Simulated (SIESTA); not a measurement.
**C in SIESTA: the effect of functional**

The system is C.

```
C
1.0
     0.00000    1.78337    1.78337
     1.78337    0.00000    1.78337
     1.78337    1.78337    0.00000
C
2
Direct
  0.75000 0.75000 0.75000
  0.50000 0.50000 0.50000
```

This isn't the form of C at room conditions, which is graphite.

Alike in all runs:

```yaml
Program: SIESTA 5.4.2
Task: band structure
Potentials_or_basis: PseudoDojo 0.4 standard (PBE files)
Basis: DZP (energy shift 0.003 Ry)
Grid_cutoff: 500 Ry
Energy_shift: 0.003 Ry
k_mesh: 13 × 13 × 13
Occupations: fermi-dirac, width 0.05 eV
Spin: no spin polarisation
```

Problem. One run gave: gap on the mesh 4.73 eV; pressure 30.7 GPa. Which functional did it use?
A. vdW-DF-cx
B. vdW-DF2
C. vdW-DF
D. vdW-DF-C09
E. optB88-vdW

Solution. B.

```tsv
functional	gap on the mesh (eV)	pressure (GPa)
vdW-DF	4.56	20.2
vdW-DF2	4.73	30.7
optB88-vdW	4.40	14.9
vdW-DF-C09	4.21	7.5
vdW-DF-cx	4.23	8.4
VV10	4.43	18.9
```

Caveats: the potentials were made for another functional, which shifts forces and pressure; the basis of atomic orbitals isn't converged, which shifts pressures, moduli and gaps; the pressure on the cell as given is tens of GPa (some runs); the non-local part is tabulated coarsely and may be off by about a percent (some runs).

Runs at the PBE level aren't shown here.

Wall-clock times with 2 atoms in the input: vdW-DF-C09 band structure, 38 s; optB88-vdW band structure, 39 s; VV10 band structure, 40 s; vdW-DF2 band structure, 41 s; vdW-DF band structure, 42 s; vdW-DF-cx band structure, 42 s. They ran on one thread of Intel Xeon 6975P-C (Granite Rapids). This isn't a like-for-like benchmark. The hosts were shared with other jobs, which can slow a run.
